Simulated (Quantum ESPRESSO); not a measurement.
# HfPbO3 (Pm-3m) in Quantum ESPRESSO: a series of runs

The runs below take HfPbO3 through single point, with PBEsol, PBEsol+U.

Everything below comes from runs of Quantum ESPRESSO 7.5. Logs are shortened: lines on timing, memory, paths and dates and some standing lists are left out, and cuts for length are marked.

### 1 The crystal as given

The structure is cubic, space group Pm-3m (No. 221). The conventional cell has a = 4.155 Å, b = 4.155 Å, c = 4.155 Å, α = 90.00°, β = 90.00°, γ = 90.00°. Pb (site symmetry m-3m) has 12 O at 2.94 Å as nearest neighbours. Hf (site symmetry m-3m) is surrounded by 6 O at 2.08 Å. Around O (site symmetry 4/mmm) lie 2 Hf at 2.08 Å.

The cell comes from a database or a generator and needn't be the stable form of this composition.

### 2 Single point, PBEsol

pw.in reads:

```
&CONTROL
  calculation = 'scf'
  prefix = 'pwscf'
  outdir = './tmp'
  pseudo_dir = './pseudo'
  tprnfor = .true.
  tstress = .true.
  disk_io = 'nowf'
/
&SYSTEM
  ibrav = 0
  nat = 5
  ntyp = 3
  ecutwfc = 45
  ecutrho = 360
  nbnd = 31
  occupations = 'smearing'
  smearing = 'fd'
  degauss = 0.00367493
/
&ELECTRONS
  conv_thr = 1d-09
  electron_maxstep = 120
  mixing_beta = 0.5
/
ATOMIC_SPECIES
Pb   207.2000 pb_pbesol_v1.uspp.F.UPF
Hf   178.4900 hf_pbesol_v1.uspp.F.UPF
O     15.9990 o_pbesol_v1.2.uspp.F.UPF
CELL_PARAMETERS bohr
   7.8527210061    0.0000000000    0.0000000000
   0.0000000000    7.8527210061    0.0000000000
   0.0000000000    0.0000000000    7.8527210061
ATOMIC_POSITIONS bohr
Pb     0.0000000000    0.0000000000    0.0000000000
Hf     3.9263605030    3.9263605030    3.9263605030
O      3.9263605030    3.9263605030    0.0000000000
O      3.9263605030    0.0000000000    3.9263605030
O      0.0000000000    3.9263605030    3.9263605030
K_POINTS automatic
7 7 7 0 0 0
```

Potentials or basis: GBRV 1.5 PBEsol.

Run with:

```sh
$ OMP_NUM_THREADS=1 mpirun -n 2 pw.x -nk 2 -in pw.in > pw.out
```

pw.out:

```text
This program is part of the open-source Quantum ESPRESSO suite
     for quantum simulation of materials; please cite
[... 6 lines left out ...]
     using ibrav=0 with symmetry is DISCOURAGED, use correct ibrav instead

     K-points division:     npool     =       2
     Subspace diagonalization in iterative solution of the eigenvalue problem:
     a serial algorithm will be used

     G-vector sticks info
     --------------------
     sticks:   dense  smooth     PW     G-vecs:    dense   smooth      PW
     Sum        1765     885    261                55803    19837    3191

     Using Slab Decomposition

     bravais-lattice index     =            0
     lattice parameter (alat)  =       7.8527  a.u.
     unit-cell volume          =     484.2398 (a.u.)^3
     number of atoms/cell      =            5
     number of atomic types    =            3
     number of electrons       =        44.00
     number of Kohn-Sham states=           31
     kinetic-energy cutoff     =      45.0000  Ry
     charge density cutoff     =     360.0000  Ry
     scf convergence threshold =      1.0E-09
     mixing beta               =       0.5000
     number of iterations used =            8  plain     mixing
     Exchange-correlation= SLA  PW   PSX  PSC
                           (   1   4  10   8   0   0   0)

     celldm(1)=   7.852721  celldm(2)=   0.000000  celldm(3)=   0.000000
     celldm(4)=   0.000000  celldm(5)=   0.000000  celldm(6)=   0.000000

     crystal axes: (cart. coord. in units of alat)
               a(1) = (   1.000000   0.000000   0.000000 )
               a(2) = (   0.000000   1.000000   0.000000 )
               a(3) = (   0.000000   0.000000   1.000000 )

     reciprocal axes: (cart. coord. in units 2 pi/alat)
               b(1) = (  1.000000  0.000000  0.000000 )
               b(2) = (  0.000000  1.000000  0.000000 )
               b(3) = (  0.000000  0.000000  1.000000 )

     PseudoPot. # 1 for Pb read from file:
     pb_pbesol_v1.uspp.F.UPF
     Pseudo is Ultrasoft + core correction, Zval = 14.0
     Generated by new atomic code, or converted to UPF format
     Using radial grid of  899 points,  6 beta functions with:
                l(1) =   0
                l(2) =   0
                l(3) =   1
                l(4) =   1
                l(5) =   2
                l(6) =   2
     Q(r) pseudized with  6 coefficients,  rinner =    1.000   1.000   1.000
                                                       1.000   1.000

     PseudoPot. # 2 for Hf read from file:
     hf_pbesol_v1.uspp.F.UPF
     Pseudo is Ultrasoft + core correction, Zval = 12.0
     Generated by new atomic code, or converted to UPF format
     Using radial grid of  921 points,  8 beta functions with:
                l(1) =   0
                l(2) =   0
                l(3) =   0
                l(4) =   1
                l(5) =   1
                l(6) =   2
                l(7) =   2
                l(8) =   3
     Q(r) pseudized with  6 coefficients,  rinner =    1.200   1.200   1.200
                                                       1.200   1.200   1.200
                                                       1.200

     PseudoPot. # 3 for O  read from file:
     o_pbesol_v1.2.uspp.F.UPF
     Pseudo is Ultrasoft + core correction, Zval =  6.0
     Generated by new atomic code, or converted to UPF format
     Using radial grid of  737 points,  5 beta functions with:
                l(1) =   0
                l(2) =   0
                l(3) =   1
                l(4) =   1
                l(5) =   2
     Q(r) pseudized with  8 coefficients,  rinner =    0.900   0.900   0.900
                                                       0.900   0.900

     atomic species   valence    mass     pseudopotential
     Pb               14.00   207.20000     Pb( 1.00)
     Hf               12.00   178.49000     Hf( 1.00)
     O                 6.00    15.99900     O ( 1.00)

     48 Sym. Ops., with inversion, found

   Cartesian axes

     site n.     atom                  positions (alat units)
         1        Pb     tau(   1) = (   0.0000000   0.0000000   0.0000000  )
         2        Hf     tau(   2) = (   0.5000000   0.5000000   0.5000000  )
         3        O      tau(   3) = (   0.5000000   0.5000000   0.0000000  )
         4        O      tau(   4) = (   0.5000000   0.0000000   0.5000000  )
         5        O      tau(   5) = (   0.0000000   0.5000000   0.5000000  )

     number of k points=    20  Fermi-Dirac smearing, width (Ry)=  0.0037
                       cart. coord. in units 2pi/alat
        k(    1) = (   0.0000000   0.0000000   0.0000000), wk =   0.0058309
        k(    2) = (   0.0000000   0.0000000   0.1428571), wk =   0.0349854
        k(    3) = (   0.0000000   0.0000000   0.2857143), wk =   0.0349854
        k(    4) = (   0.0000000   0.0000000   0.4285714), wk =   0.0349854
        k(    5) = (   0.0000000   0.1428571   0.1428571), wk =   0.0699708
        k(    6) = (   0.0000000   0.1428571   0.2857143), wk =   0.1399417
[... 12 lines left out ...]
        k(   19) = (   0.2857143   0.4285714   0.4285714), wk =   0.1399417
        k(   20) = (   0.4285714   0.4285714   0.4285714), wk =   0.0466472

     Dense  grid:    55803 G-vectors     FFT dimensions: (  48,  48,  48)

     Smooth grid:    19837 G-vectors     FFT dimensions: (  36,  36,  36)

     Check: negative core charge=   -0.000004

     Initial potential from superposition of free atoms

     starting charge      41.9979, renormalised to      44.0000

     negative rho (up, down):  1.331E-01 0.000E+00
     Starting wfcs are   34 randomized atomic wfcs

     Self-consistent Calculation

     iteration #  1     ecut=    45.00 Ry     beta= 0.50
     Davidson diagonalization with overlap
     ethr =  1.00E-02,  avg # of iterations =  3.2

     negative rho (up, down):  1.294E-01 0.000E+00

     total energy              =    -419.02307771 Ry
     estimated scf accuracy    <       1.87776589 Ry

     iteration #  2     ecut=    45.00 Ry     beta= 0.50
     Davidson diagonalization with overlap
     ethr =  4.27E-03,  avg # of iterations =  2.1

     negative rho (up, down):  1.306E-01 0.000E+00

     total energy              =    -419.46288624 Ry
     estimated scf accuracy    <       0.80319095 Ry

     iteration #  3     ecut=    45.00 Ry     beta= 0.50
     Davidson diagonalization with overlap
     ethr =  1.83E-03,  avg # of iterations =  2.3

     negative rho (up, down):  1.323E-01 0.000E+00

     total energy              =    -419.60537593 Ry
     estimated scf accuracy    <       0.03549023 Ry

     iteration #  4     ecut=    45.00 Ry     beta= 0.50
     Davidson diagonalization with overlap
     ethr =  8.07E-05,  avg # of iterations =  5.9

     negative rho (up, down):  1.335E-01 0.000E+00

     total energy              =    -419.60970743 Ry
     estimated scf accuracy    <       0.00135570 Ry

     iteration #  5     ecut=    45.00 Ry     beta= 0.50
     Davidson diagonalization with overlap
     c_bands:  1 eigenvalues not converged
     ethr =  3.08E-06,  avg # of iterations = 11.1

     negative rho (up, down):  1.339E-01 0.000E+00

     total energy              =    -419.60984168 Ry
     estimated scf accuracy    <       0.00006887 Ry

     iteration #  6     ecut=    45.00 Ry     beta= 0.50
     Davidson diagonalization with overlap
     ethr =  1.57E-07,  avg # of iterations =  9.6

     negative rho (up, down):  1.340E-01 0.000E+00

     total energy              =    -419.60986460 Ry
     estimated scf accuracy    <       0.00000335 Ry

     iteration #  7     ecut=    45.00 Ry     beta= 0.50
     Davidson diagonalization with overlap
     c_bands:  1 eigenvalues not converged
     ethr =  7.61E-09,  avg # of iterations =  3.8

     negative rho (up, down):  1.340E-01 0.000E+00

     total energy              =    -419.60986600 Ry
     estimated scf accuracy    <       0.00000006 Ry

     iteration #  8     ecut=    45.00 Ry     beta= 0.50
     Davidson diagonalization with overlap
     ethr =  1.42E-10,  avg # of iterations =  3.7

     negative rho (up, down):  1.340E-01 0.000E+00

     total energy              =    -419.60986606 Ry
     estimated scf accuracy    <          7.6E-09 Ry

     iteration #  9     ecut=    45.00 Ry     beta= 0.50
     Davidson diagonalization with overlap
     ethr =  1.73E-11,  avg # of iterations =  2.7

     negative rho (up, down):  1.340E-01 0.000E+00

     End of self-consistent calculation

          k = 0.0000 0.0000 0.0000 (  2517 PWs)   bands (ev):

   -50.2448 -19.0432 -19.0432 -19.0432  -7.3667  -6.6943  -6.6943  -6.0596
    -6.0596  -6.0596  -5.8890  -5.8890   3.3622   6.8775   6.8775   6.8775
     8.5958   8.5958   8.5958   9.1064   9.1064   9.1064  13.7448  13.7448
    13.7448  16.0014  16.0014  16.0014  17.9226  17.9226  18.7419

          k = 0.0000 0.0000 0.1429 (  2477 PWs)   bands (ev):

   -50.2447 -19.0689 -19.0423 -19.0423  -7.2775  -6.6642  -6.6149  -6.0635
    -6.0635  -6.0592  -5.9209  -5.8686   3.1790   6.9163   6.9163   6.9666
     8.4502   8.4502   8.5478   8.6666   9.0646   9.0646  13.7553  14.1225
    14.1225  14.9590  15.9316  15.9316  18.0130  18.6567  18.7533

          k = 0.0000 0.0000 0.2857 (  2485 PWs)   bands (ev):

   -50.2445 -19.1260 -19.0405 -19.0405  -7.1141  -6.5847  -6.4111  -6.0721
    -6.0721  -6.0583  -6.0043  -5.7891   2.8334   6.4026   7.0018   7.0018
     8.1190   8.1190   8.4435   8.6891   9.0565   9.0565  13.3667  13.7792
    14.6994  14.6994  16.0533  16.0533  18.1562  18.7593  19.5944

          k = 0.0000 0.0000 0.4286 (  2448 PWs)   bands (ev):

   -50.2444 -19.1708 -19.0390 -19.0390  -7.0137  -6.4984  -6.2594  -6.0938
    -6.0790  -6.0790  -6.0576  -5.6558   2.6048   5.5930   7.0665   7.0665
     7.8832   7.8832   8.3636   9.0799   9.0799   9.3682  12.1290  13.7986
    14.7565  14.7565  16.6290  16.6290  18.2286  18.7634  19.9024

          k = 0.0000 0.1429 0.1429 (  2458 PWs)   bands (ev):

   -50.2446 -19.0684 -19.0677 -19.0415  -7.1870  -6.6111  -6.5670  -6.0661
    -6.0638  -6.0626  -5.9149  -5.8772   3.0327   6.8445   6.9616   7.0865
     8.0961   8.3441   8.4837   8.7082   8.8305   8.9825  14.0640  14.2139
    14.2264  14.9744  15.2628  15.8086  18.3725  18.7592  19.0561

          k = 0.0000 0.1429 0.2857 (  2472 PWs)   bands (ev):

   -50.2444 -19.1250 -19.0662 -19.0397  -7.0333  -6.5273  -6.3779  -6.0722
    -6.0705  -6.0626  -5.9646  -5.8088   2.7413   6.4050   6.9623   7.0634
     7.6814   8.0609   8.2767   8.7176   8.9231   9.0023  13.3807  14.1542
    14.7248  14.7337  15.7829  15.8379  18.5333  18.7628  19.9700

          k = 0.0000 0.1429 0.4286 (  2465 PWs)   bands (ev):

   -50.2443 -19.1698 -19.0646 -19.0382  -6.9510  -6.4474  -6.2293  -6.0943
    -6.0793  -6.0622  -6.0049  -5.6741   2.5392   5.6017   6.9606   7.1438
     7.5017   7.8380   8.4496   8.6576   8.9289   9.2702  12.4970  14.2079
    14.6091  14.6563  16.4234  16.5920  18.5676  18.7647  20.3262
[... 59 lines left out ...]
   -50.2439 -19.1646 -19.1644 -19.0603  -6.8225  -6.1868  -6.1830  -6.0769
    -6.0407  -5.7895  -5.6959  -5.6780   2.4123   5.4673   5.8308   6.2787
     6.3756   7.6497   7.8797   8.4412   8.4745   9.5056  13.7028  14.1476
    14.4927  16.1873  16.1982  17.3290  18.7671  19.2809  21.6897

          k = 0.2857 0.2857 0.2857 (  2464 PWs)   bands (ev):

   -50.2440 -19.1207 -19.1195 -19.1195  -6.5769  -6.3652  -6.3652  -6.0675
    -6.0675  -5.8895  -5.7354  -5.7354   2.6273   5.9719   5.9719   6.3408
     6.7329   6.7329   7.9550   8.9606   8.9606   9.1613  12.7922  14.8621
    14.8621  16.0780  16.0780  16.2913  18.7657  21.0714  21.0714

          k = 0.2857 0.2857 0.4286 (  2456 PWs)   bands (ev):

   -50.2439 -19.1642 -19.1185 -19.1179  -6.5503  -6.4046  -6.2642  -6.0630
    -6.0504  -5.7828  -5.6885  -5.5921   2.6519   5.6010   5.6524   5.9216
     6.5762   6.6947   7.3912   9.0368   9.0573   9.2868  13.4020  14.2399
    15.1985  16.1590  16.7677  16.8165  18.7662  20.6696  21.4626

          k = 0.2857 0.4286 0.4286 (  2448 PWs)   bands (ev):

   -50.2437 -19.1626 -19.1624 -19.1166  -6.5537  -6.3148  -6.3067  -6.0534
    -6.0362  -5.6450  -5.5405  -5.5277   2.7997   5.4326   5.5117   5.5609
     5.8735   6.6157   6.6484   9.1726   9.1734   9.5005  14.0409  14.5763
    15.0407  16.7390  16.7565  17.3248  18.7667  20.2224  21.6763

          k = 0.4286 0.4286 0.4286 (  2455 PWs)   bands (ev):

   -50.2436 -19.1610 -19.1608 -19.1608  -6.3987  -6.3779  -6.3779  -6.0344
    -6.0344  -5.4599  -5.4327  -5.4327   3.2609   5.1518   5.1518   5.2765
     5.6644   5.8660   5.8660   9.4826   9.4826   9.5086  14.7189  15.1636
    15.1636  17.2714  17.3160  17.3160  18.7661  20.3265  20.3265

     the Fermi energy is    10.9025 ev

!    total energy              =    -419.60986606 Ry
     estimated scf accuracy    <          2.5E-10 Ry
     smearing contrib. (-TS)   =      -0.00000000 Ry
     internal energy E=F+TS    =    -419.60986606 Ry

     The total energy is F=E-TS. E is the sum of the following terms:
     one-electron contribution =     -67.16104223 Ry
     hartree contribution      =      62.40853991 Ry
     xc contribution           =    -159.98799889 Ry
     ewald contribution        =    -254.86936485 Ry

     convergence has been achieved in   9 iterations

     negative rho (up, down):  1.340E-01 0.000E+00

     Forces acting on atoms (cartesian axes, Ry/au):

     atom    1 type  1   force =     0.00000000    0.00000000    0.00000000
     atom    2 type  2   force =     0.00000000    0.00000000    0.00000000
     atom    3 type  3   force =     0.00000000    0.00000000    0.00000000
     atom    4 type  3   force =     0.00000000    0.00000000    0.00000000
     atom    5 type  3   force =     0.00000000    0.00000000    0.00000000

     Total force =     0.000000     Total SCF correction =     0.000000

     Computing stress (Cartesian axis) and pressure

     negative rho (up, down):  1.340E-01 0.000E+00
          total   stress  (Ry/bohr**3)                   (kbar)     P=      -53.10
  -0.00036095   0.00000000   0.00000000          -53.10        0.00        0.00
   0.00000000  -0.00036095   0.00000000            0.00      -53.10        0.00
   0.00000000   0.00000000  -0.00036095            0.00        0.00      -53.10

=------------------------------------------------------------------------------=
   JOB DONE.
=------------------------------------------------------------------------------=
```

Run time: 28 s. Hardware: 2 MPI ranks of AMD EPYC 7R43 (Zen 3), shared host; peak memory 0.54 GiB.

What came out:

```
Free energy            : -5709.0831 eV
Pressure               : -5.3 GPa
Band gap on the k mesh : 2.62 eV, indirect (least direct gap 2.76 eV)
```

Levels at points of the mesh, in eV from the valence-band top:
```
           k point  band 18  band 19  band 20  band 21  band 22  band 23  band 24  band 25  band 26  band 27
(0.00, 0.00, 0.00)    -0.91    -0.91    -0.40    -0.40    -0.40     4.24     4.24     4.24     6.49     6.49
```

Caveat: spin-orbit coupling is left out, which as a rule narrows the gap of such compounds by several tenths of an eV; an odd mesh through Γ misses points on the zone boundary, where band edges often lie. Expect the measured gap to be larger: semilocal functionals such as PBEsol lack the derivative discontinuity.

### 3 Single point, PBEsol+U

Edit pw.in of step 2 so:

```diff
@@ -15,3 +15,3 @@
   ecutrho = 360
-  nbnd = 31
+  nbnd = 34
   occupations = 'smearing'
@@ -23,3 +23,3 @@
   electron_maxstep = 120
-  mixing_beta = 0.5
+  mixing_beta = 0.3
 /
@@ -41 +41,3 @@
 7 7 7 0 0 0
+HUBBARD {ortho-atomic}
+U Hf-5d 1.0
```

Potentials or basis: GBRV 1.5 PBEsol.

Run with:

```sh
$ OMP_NUM_THREADS=1 mpirun -n 2 pw.x -nk 2 -in pw.in > pw.out
```

It took 36 s on 2 MPI ranks of AMD EPYC 7R43 (Zen 3), shared host; peak memory 0.54 GiB.

The run converged. Its results:

| Quantity | Value |
| --- | --- |
| Free energy | -5708.2970 eV |
| Pressure | -4.7 GPa |
| Band gap on the k mesh | 2.60 eV, indirect (least direct gap 2.75 eV) |

Levels at points of the mesh, in eV from the valence-band top:
```csv
k point,band 20,band 21,band 22,band 23,band 24,band 25
"(0.00, 0.00, 0.00)",-0.42,-0.42,-0.42,4.45,4.45,4.45
```

Eigenvalues of the final occupation matrices:
```
   site  spin  trace               eigenvalues
Hf 2 5d  each   0.99  0.15 0.15 0.15 0.27 0.27
```

Caveat: spin-orbit coupling is left out, which as a rule narrows the gap of such compounds by several tenths of an eV; an odd mesh through Γ misses points on the zone boundary, where band edges often lie.

### 4 Single point, PBEsol+U

Edit pw.in of step 3 so:

```diff
@@ -7,3 +7,3 @@
   tstress = .true.
-  disk_io = 'nowf'
+  disk_io = 'low'
 /
@@ -42,2 +42,2 @@
 HUBBARD {ortho-atomic}
-U Hf-5d 1.0
+U Hf-5d 2.0
```

pp_density.in reads:

```
&INPUTPP
  prefix = 'pwscf'
  outdir = './tmp'
  filplot = 'density.dat'
  plot_num = 0
/
&PLOT
  nfile = 1
  filepp(1) = 'density.dat'
  iflag = 3
  output_format = 6
  fileout = 'density.cube'
/
```

pp_potential.in reads:

```
&INPUTPP
  prefix = 'pwscf'
  outdir = './tmp'
  filplot = 'potential.dat'
  plot_num = 11
/
&PLOT
  nfile = 1
  filepp(1) = 'potential.dat'
  iflag = 3
  output_format = 6
  fileout = 'potential.cube'
/
```

Run with:

```sh
$ OMP_NUM_THREADS=1 mpirun -n 2 pw.x -nk 2 -in pw.in > pw.out
$ OMP_NUM_THREADS=1 mpirun -n 1 pp.x -in pp_density.in > pp_density.out
$ OMP_NUM_THREADS=1 mpirun -n 1 pp.x -in pp_potential.in > pp_potential.out
```

Run time: 42 s. Hardware: 2 MPI ranks of AMD EPYC 7R43 (Zen 3), shared host; peak memory 0.54 GiB.

Results (log left out):

| Item | Value |
| --- | --- |
| Free energy | -5707.5267 eV |
| Pressure | -4.0 GPa |
| Band gap on the k mesh | 2.59 eV, indirect (least direct gap 2.74 eV) |

Levels at points of the mesh, in eV from the valence-band top:
```csv
k point,band 18,band 19,band 20,band 21,band 22,band 23,band 24,band 25,band 26,band 27
"(0.00, 0.00, 0.00)",-0.92,-0.92,-0.45,-0.45,-0.45,4.68,4.68,4.68,6.47,6.47
```

Eigenvalues of the final occupation matrices:
```
   site  spin  trace               eigenvalues
Hf 2 5d  each   0.97  0.15 0.15 0.15 0.26 0.26
```

Caveat: spin-orbit coupling is left out, which as a rule narrows the gap of such compounds by several tenths of an eV; an odd mesh through Γ misses points on the zone boundary, where band edges often lie.

(Part 1 of 2 ends here.)
